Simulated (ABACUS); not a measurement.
# CdTe (F-43m) in ABACUS: notebook, part 3 of 3

ABACUS 3.10.1. Earlier steps stand in the parts before.

## 4. Single point, M06-L

run_abacus.py reads:

```python
"""ABACUS run from a structure file: ASE reads it, the script writes STRU, KPT and INPUT."""
import re
import subprocess
import spglib
from ase import Atoms
from ase.io import read
from ase.units import Bohr

atoms = read("CdTe.cif")
cell, frac, numbers = spglib.standardize_cell((atoms.cell[:], atoms.get_scaled_positions(), atoms.numbers), to_primitive=True, symprec=1e-4)
atoms = Atoms(numbers=numbers, cell=cell, scaled_positions=frac, pbc=True)  # the primitive cell
atoms = atoms[(-atoms.numbers).argsort(kind="stable")]  # ABACUS lists atoms element by element
pseudo = {'Te': 'Te_ONCV_PBE-1.2.upf', 'Cd': 'Cd_ONCV_PBE-1.2.upf'}
orbital = {}
magmoms = None
kmesh = [4, 4, 4]
params = {
    'suffix': 'CdTe',
    'calculation': 'scf',
    'basis_type': 'pw',
    'pseudo_dir': './',
    'symmetry': 1,
    'dft_functional': 'MGGA_X_M06_L+MGGA_C_M06_L',
    'ecutwfc': 119,
    'pseudo_rcut': 10,
    'nspin': 1,
    'nbands': 28,
    'ks_solver': 'dav',
    'smearing_method': 'fd',
    'smearing_sigma': 0.00367493,
    'scf_thr': 1e-08,
    'scf_nmax': 100,
    'mixing_type': 'broyden',
    'mixing_beta': 0.7,
    'cal_force': 1,
    'cal_stress': 1,
    'mixing_tau': 1,
    'out_chg': 1,
    'kpar': 4,
}

symbols = atoms.get_chemical_symbols()
elements = list(dict.fromkeys(symbols))
lines = ["ATOMIC_SPECIES"] + [f"{e} {atoms.get_masses()[symbols.index(e)]:.4f} {pseudo[e]}" for e in elements]
if orbital:
    lines += ["", "NUMERICAL_ORBITAL"] + [orbital[e] for e in elements]
lines += ["", "LATTICE_CONSTANT", f"{1 / Bohr:.10f}", "", "LATTICE_VECTORS"]
lines += [" ".join(f"{x:.10f}" for x in v) for v in atoms.cell]
lines += ["", "ATOMIC_POSITIONS", "Direct"]
for e in elements:
    lines += ["", e, "0.0", str(symbols.count(e))]
    for i, p in enumerate(atoms.get_scaled_positions(wrap=False)):
        if symbols[i] == e:
            mag = "" if magmoms is None else " mag " + " ".join(str(x) for x in (magmoms[i] if isinstance(magmoms[i], list) else [magmoms[i]]))
            lines.append(" ".join(f"{x:.10f}" for x in p) + " 1 1 1" + mag)
open("STRU", "w").write("\n".join(lines) + "\n")
open("KPT", "w").write("K_POINTS\n0\nGamma\n%d %d %d 0 0 0\n" % tuple(kmesh))
open("INPUT", "w").write("INPUT_PARAMETERS\n" + "".join(f"{k:<20s}{v}\n" for k, v in params.items()))

done = subprocess.run(['mpirun', '-np', '4', 'abacus'])
if done.returncode:
    raise SystemExit(done.returncode)
log = open("OUT.CdTe/running_scf.log").read()
print("final energy (eV):", re.findall(r"FINAL_ETOT_IS (\S+)", log))
```

CdTe.cif reads:

```cif
data_CdTe
_cell_length_a 6.41000000
_cell_length_b 6.41000000
_cell_length_c 6.41000000
_cell_angle_alpha 90.00000000
_cell_angle_beta 90.00000000
_cell_angle_gamma 90.00000000
_space_group_name_H-M_alt 'F-43m'
_space_group_name_Hall 'F -4 2 3'
_space_group_IT_number 216
loop_
_space_group_symop_operation_xyz
'x,y,z'
'y,-x,-z'
'-x,-y,z'
'-y,x,-z'
'x,-y,-z'
'y,x,z'
'-x,y,-z'
'-y,-x,z'
'z,x,y'
'-z,y,-x'
'z,-x,-y'
'-z,-y,x'
'-z,x,-y'
'z,y,x'
'-z,-x,y'
'z,-y,-x'
'y,z,x'
'-x,-z,y'
'-y,z,-x'
'x,-z,-y'
'-y,-z,x'
'x,z,y'
'y,-z,-x'
'-x,z,-y'
'x,y+1/2,z+1/2'
'y,-x+1/2,-z+1/2'
'-x,-y+1/2,z+1/2'
'-y,x+1/2,-z+1/2'
'x,-y+1/2,-z+1/2'
'y,x+1/2,z+1/2'
'-x,y+1/2,-z+1/2'
'-y,-x+1/2,z+1/2'
'z,x+1/2,y+1/2'
'-z,y+1/2,-x+1/2'
'z,-x+1/2,-y+1/2'
'-z,-y+1/2,x+1/2'
'-z,x+1/2,-y+1/2'
'z,y+1/2,x+1/2'
'-z,-x+1/2,y+1/2'
'z,-y+1/2,-x+1/2'
'y,z+1/2,x+1/2'
'-x,-z+1/2,y+1/2'
'-y,z+1/2,-x+1/2'
'x,-z+1/2,-y+1/2'
'-y,-z+1/2,x+1/2'
'x,z+1/2,y+1/2'
'y,-z+1/2,-x+1/2'
'-x,z+1/2,-y+1/2'
'x+1/2,y,z+1/2'
'y+1/2,-x,-z+1/2'
'-x+1/2,-y,z+1/2'
'-y+1/2,x,-z+1/2'
'x+1/2,-y,-z+1/2'
'y+1/2,x,z+1/2'
'-x+1/2,y,-z+1/2'
'-y+1/2,-x,z+1/2'
'z+1/2,x,y+1/2'
'-z+1/2,y,-x+1/2'
'z+1/2,-x,-y+1/2'
'-z+1/2,-y,x+1/2'
'-z+1/2,x,-y+1/2'
'z+1/2,y,x+1/2'
'-z+1/2,-x,y+1/2'
'z+1/2,-y,-x+1/2'
'y+1/2,z,x+1/2'
'-x+1/2,-z,y+1/2'
'-y+1/2,z,-x+1/2'
'x+1/2,-z,-y+1/2'
'-y+1/2,-z,x+1/2'
'x+1/2,z,y+1/2'
'y+1/2,-z,-x+1/2'
'-x+1/2,z,-y+1/2'
'x+1/2,y+1/2,z'
'y+1/2,-x+1/2,-z'
'-x+1/2,-y+1/2,z'
'-y+1/2,x+1/2,-z'
'x+1/2,-y+1/2,-z'
'y+1/2,x+1/2,z'
'-x+1/2,y+1/2,-z'
'-y+1/2,-x+1/2,z'
'z+1/2,x+1/2,y'
'-z+1/2,y+1/2,-x'
'z+1/2,-x+1/2,-y'
'-z+1/2,-y+1/2,x'
'-z+1/2,x+1/2,-y'
'z+1/2,y+1/2,x'
'-z+1/2,-x+1/2,y'
'z+1/2,-y+1/2,-x'
'y+1/2,z+1/2,x'
'-x+1/2,-z+1/2,y'
'-y+1/2,z+1/2,-x'
'x+1/2,-z+1/2,-y'
'-y+1/2,-z+1/2,x'
'x+1/2,z+1/2,y'
'y+1/2,-z+1/2,-x'
'-x+1/2,z+1/2,-y'
loop_
_atom_site_label
_atom_site_type_symbol
_atom_site_symmetry_multiplicity
_atom_site_Wyckoff_symbol
_atom_site_fract_x
_atom_site_fract_y
_atom_site_fract_z
_atom_site_occupancy
Te1 Te 4 c 0.2500000000 0.2500000000 0.2500000000 1
Cd1 Cd 4 a 0.0000000000 0.0000000000 0.0000000000 1
```

Potentials or basis: SG15 ONCV 1.2 PBE, plane waves.

Command:

```
$ OMP_NUM_THREADS=1 python run_abacus.py > log
```

running log:

```text
ABACUS v3.10.1

               Atomic-orbital Based Ab-initio Computation at UStc

 ------------------------------------------------------------------------------------

 READING GENERAL INFORMATION
                           global_out_dir = OUT.CdTe/
                           global_in_card = INPUT
                               pseudo_dir = ./
                              orbital_dir =
                                    DSIZE = 4
                                    GSIZE = 1

 READING UNITCELL INFORMATION
                                    ntype = 2
                  lattice constant (Bohr) = 1.88973
              lattice constant (Angstrom) = 1

 READING ATOM TYPE 1
                               atom label = Te
                      L=0, number of zeta = 1
                      L=1, number of zeta = 1
                      L=2, number of zeta = 1
             number of atom for this type = 1

 READING ATOM TYPE 2
                               atom label = Cd
                      L=0, number of zeta = 1
                      L=1, number of zeta = 1
                      L=2, number of zeta = 1
             number of atom for this type = 1

                        TOTAL ATOM NUMBER = 2
DIRECT COORDINATES
    atom                   x                   y                   z     mag                  vx                  vy                  vz
taud_Te1            0.2500000000        0.2500000000        0.2500000000  0.0000        0.0000000000        0.0000000000        0.0000000000
taud_Cd1            0.0000000000        0.0000000000        0.0000000000  0.0000        0.0000000000        0.0000000000        0.0000000000

                          Volume (Bohr^3) = 444.335
                             Volume (A^3) = 65.8436

 Lattice vectors: (Cartesian coordinate: in unit of a_0)
                   +0              +3.205              +3.205
               +3.205                  +0              +3.205
               +3.205              +3.205                  +0
 Reciprocal vectors: (Cartesian coordinate: in unit of 2 pi/a_0)
            -0.156006           +0.156006           +0.156006
            +0.156006           -0.156006           +0.156006
            +0.156006           +0.156006           -0.156006
 The esolver type has been set to : ksdft_pw

                PAO radial cut off (Bohr) = 10

 Read in pseudopotential file is Te_ONCV_PBE-1.2.upf
                     pseudopotential type = NC
          exchange-correlation functional = PBE
                 nonlocal core correction = 0
                        valence electrons = 16
                                     lmax = 2
                           number of zeta = 0
                     number of projectors = 6
                           L of projector = 0
                           L of projector = 0
                           L of projector = 1
                           L of projector = 1
                           L of projector = 2
                           L of projector = 2
 XC functional updated to : MGGA_X_M06_L+MGGA_C_M06_L
          exchange-correlation functional = MGGA_X_M06_L+MGGA_C_M06_L
                PAO radial cut off (Bohr) = 10

 Read in pseudopotential file is Cd_ONCV_PBE-1.2.upf
                     pseudopotential type = NC
          exchange-correlation functional = PBE
                 nonlocal core correction = 0
                        valence electrons = 20
                                     lmax = 2
                           number of zeta = 0
                     number of projectors = 6
                           L of projector = 0
                           L of projector = 0
                           L of projector = 1
                           L of projector = 1
                           L of projector = 2
                           L of projector = 2
[... 124 lines left out ...]

           k-point number in this process = 2
       minimum distributed K point number = 2
[... stars of the k points ...]

[... K-POINTS CARTESIAN COORDINATES: 2 rows ...]

[... K-POINTS DIRECT COORDINATES: 2 rows ...]

 SETUP PLANE WAVES FOR WAVE FUNCTIONS
     energy cutoff for wavefunc (unit:Ry) = 119
              fft grid for wave functions = [ 60, 60, 60 ]
                    number of plane waves = 10417
                         number of sticks = 637

 PARALLEL PW FOR WAVE FUNCTIONS
     PROC   COLUMNS(POT)             PW
        1            637          10417
 --------------- sum -------------------
        1            637          10417

 SETUP NONLOCAL PSEUDOPOTENTIALS IN PLANE WAVE BASIS
 Te non-local projectors:
 projector 1 L=0
 projector 2 L=0
 projector 3 L=1
 projector 4 L=1
 projector 5 L=2
 projector 6 L=2
 Cd non-local projectors:
 projector 1 L=0
 projector 2 L=0
 projector 3 L=1
 projector 4 L=1
 projector 5 L=2
 projector 6 L=2
      TOTAL NUMBER OF NONLOCAL PROJECTORS = 36

 Init Non-Local PseudoPotential table :
 Init Non-Local-Pseudopotential done.

                                     npwx = 9729

 -------------------------------------------
 SELF-CONSISTENT
 -------------------------------------------
                                 init_chg = atomic

 PW ALGORITHM --------------- ION=   1  ELEC=   1--------------------------------

 Notice: Threshold on eigenvalues was too large.
 hsover_error=0.36 > DRHO=0.0920663
 Origin diag ethr = 0.01
 New diag ethr = 0.00025574

 Density error is 0.0906172814013
                          Error Threshold = 0.000255739753992
----------------------------------------------------------
     Energy           Rydberg                 eV
----------------------------------------------------------
 E_KohnSham     -484.9745082327      -6598.4166967128
 E_Harris       -484.3986113209      -6590.5812172518
 E_Fermi        0.6573777746         8.9440834738
----------------------------------------------------------
[... 159 lines left out ...]
 Density error is 3.00183477042e-09
                          Error Threshold = 6.76243946251e-11
----------------------------------------------------------
     Energy           Rydberg                 eV
----------------------------------------------------------
 E_KohnSham     -485.0921165632      -6600.0168401392
 E_KS(sigma->0) -485.0921155504      -6600.0168263598
 E_Harris       -485.0927463847      -6600.0254093011
 E_band         -55.7743287603       -758.8486732651
 E_one_elec     -304.1019978417      -4137.5199438314
 E_Hartree      155.4954828570       2115.6245801164
 E_xc           -45.8171813555       -623.3747327342
 E_Ewald        -290.6684181974      -3954.7467161311
 E_entropy(-TS) -0.0000020255        -0.0000275588
 E_descf        0.0000000000         0.0000000000
 E_exx          0.0000000000         0.0000000000
 E_Fermi        0.6983507104         9.5015488641
----------------------------------------------------------

 charge density convergence is achieved
 final etot is -6600.0168401 eV
 EFERMI = 9.5015488641 eV

 STATE ENERGY(eV) AND OCCUPATIONS    NSPIN == 1
 1/2 kpoint (Cartesian) = 0.0000 0.0000 0.0000 (9721 pws)
       1       -96.0952      0.0312500
       2       -56.4071      0.0312500
       3       -56.4071      0.0312500
       4       -56.4071      0.0312500
       5       -26.8891      0.0312500
       6       -26.8891      0.0312500
[... 20 lines left out ...]
      27        19.4105    2.67124e-88
      28        19.4105    2.67124e-88

 2/2 kpoint (Cartesian) = 0.039002 0.039002 0.039002 (9729 pws)
       1       -96.0952       0.250000
       2       -56.4072       0.250000
       3       -56.4071       0.250000
       4       -56.4071       0.250000
       5       -26.8892       0.250000
       6       -26.8889       0.250000
[... 20 lines left out ...]
      27        23.0876        0.00000
      28        23.0876        0.00000

------------------------------------------------------------------------------------------
 TOTAL-FORCE (eV/Angstrom)
------------------------------------------------------------------------------------------
                       Te1         0.0000000000         0.0000000000         0.0000000000
                       Cd1         0.0000000000         0.0000000000         0.0000000000
------------------------------------------------------------------------------------------

----------------------------------------------------------------
 TOTAL-STRESS (KBAR)
----------------------------------------------------------------
        53.1167107725         0.0000000000        -0.0000000000
         0.0000000000        53.1167107725        -0.0000000000
         0.0000000000        -0.0000000000        53.1167107725
----------------------------------------------------------------
 TOTAL-PRESSURE: 53.116711 KBAR

 --------------------------------------------
 !FINAL_ETOT_IS -6600.0168401391720181 eV
 --------------------------------------------
```

What came out:

- Free energy: -6600.0168 eV
- Pressure: 5.3 GPa
- Band gap on the k mesh: 0.74 eV, direct

Levels at points of the mesh, in eV from the valence-band top:
| k point | band 15 | band 16 | band 17 | band 18 | band 19 | band 20 | band 21 | band 22 |
| --- | --- | --- | --- | --- | --- | --- | --- | --- |
| (0.00, 0.00, 0.00) | -8.68 | 0.00 | 0.00 | 0.00 | 0.74 | 5.13 | 5.13 | 5.13 |
| (0.50, 0.50, 0.50) | -8.26 | -4.67 | -0.80 | -0.80 | 1.94 | 5.62 | 5.62 | 6.25 |
| (0.50, 0.50, 0.00) | -8.12 | -4.49 | -1.95 | -1.95 | 2.30 | 2.73 | 8.74 | 9.81 |

Caveat: the k mesh is coarse (spacing up to 0.42 Å⁻¹), so the values aren't converged; the potentials were made for another functional, which shifts forces and pressure; spin-orbit coupling is left out, which moves the levels of the heavy elements.

## 5. Single point, OLYP

INPUT reads:

```
INPUT_PARAMETERS
suffix              CdTe
calculation         scf
basis_type          pw
pseudo_dir          ./
symmetry            1
dft_functional      GGA_X_OPTX+GGA_C_LYP
ecutwfc             83
pseudo_rcut         10
nspin               1
nbands              28
ks_solver           dav
smearing_method     fd
smearing_sigma      0.00367493
scf_thr             1e-08
scf_nmax            100
mixing_type         broyden
mixing_beta         0.7
cal_force           1
cal_stress          1
out_chg             1
kpar                4
```

STRU reads:

```
ATOMIC_SPECIES
Te 127.6000 Te.upf
Cd 112.4140 Cd.upf

LATTICE_CONSTANT
8.5652865883

LATTICE_VECTORS
0.0000000000 0.7071067812 0.7071067812
0.7071067812 0.0000000000 0.7071067812
0.7071067812 0.7071067812 0.0000000000

ATOMIC_POSITIONS
Cartesian

Te
0.0
1
1.0606601718 1.0606601718 1.0606601718 1 1 1

Cd
0.0
1
0.0000000000 0.0000000000 0.0000000000 1 1 1
```

KPT reads:

```
K_POINTS
0
Gamma
6 6 6 0 0 0
```

Potentials or basis: unnamed-code NC PBE, plane waves.

Command:

```
$ OMP_NUM_THREADS=1 mpirun -np 4 abacus > log
```

Results (log left out):

- Free energy: -7754.3936 eV
- Pressure: 6.0 GPa
- Band gap on the k mesh: 1.26 eV, direct

Levels at points of the mesh, in eV from the valence-band top:
| k point | band 16 | band 17 | band 18 | band 19 | band 20 | band 21 |
| --- | --- | --- | --- | --- | --- | --- |
| (0.00, 0.00, 0.00) | 0.00 | 0.00 | 0.00 | 1.26 | 4.79 | 4.79 |
| (0.50, 0.50, 0.50) | -4.43 | -0.79 | -0.79 | 2.17 | 5.44 | 5.44 |
| (0.50, 0.50, 0.00) | -4.34 | -1.89 | -1.89 | 2.97 | 3.07 | 9.54 |

Caveat: the potentials were made for another functional, which shifts forces and pressure; spin-orbit coupling is left out, which moves the levels of the heavy elements.

## 6. Summary

| task | level | potentials or basis | cell | k mesh | cutoff (eV) | max steps of the relaxation | force threshold | optimiser | stress threshold | SCF threshold on the density | mesh quality | gap on the mesh (eV) | pressure (GPa) |
| --- | --- | --- | --- | --- | --- | --- | --- | --- | --- | --- | --- | --- | --- |
| relaxation of cell and atoms | LDA | PseudoDojo NC SR 0.4.1 LDA standard, DZP LCAO (the cutoffs set its grid) | relaxed | 6 × 6 × 6 | 1401 | 60 | 0.02 eV/Å | cg | 1 kbar | 1e-07 | not flagged | - | - |
| single point | MS2 | SG15 ONCV 1.2 PBE, plane waves | as given | 4 × 4 × 4 | 1619 | - | - | - | - | 1e-08 | coarse | 1.09 | 59.6 |
| single point | M06-L | SG15 ONCV 1.2 PBE, plane waves | as given | 4 × 4 × 4 | 1619 | - | - | - | - | 1e-08 | coarse | 0.74 | 5.3 |
| single point | OLYP | unnamed-code NC PBE, plane waves | as given | 6 × 6 × 6 | 1129 | - | - | - | - | 1e-08 | not flagged | 1.26 | 6.0 |

Alike in all rows: no spin polarisation; smearing fermi-dirac 0.05 eV.

Caveats: some runs use coarse meshes; the potentials were made for another functional, which shifts forces and pressure (some runs); spin-orbit coupling is left out, which moves the levels of the heavy elements (some runs); the atomic orbitals were generated for these runs and aren't a published set (some runs); the local potential of these files has a noisy tail that shifts the pressure, which isn't listed (some runs); the basis of atomic orbitals isn't converged, which shifts pressures, moduli and gaps (some runs); the pressure on the cell as given is tens of GPa (some runs).

Absolute energies hang on the potentials; compare differences alone.

## 7. Against experiment

Step 5. Measured gap of CdTe: 1.607 eV (0 K; a printed reference work, data compilation). This calculation gives 1.26 eV (-0.34 eV). Spin-orbit coupling on Cd, Te is left out. The value is that of OLYP, without temperature or zero-point motion.
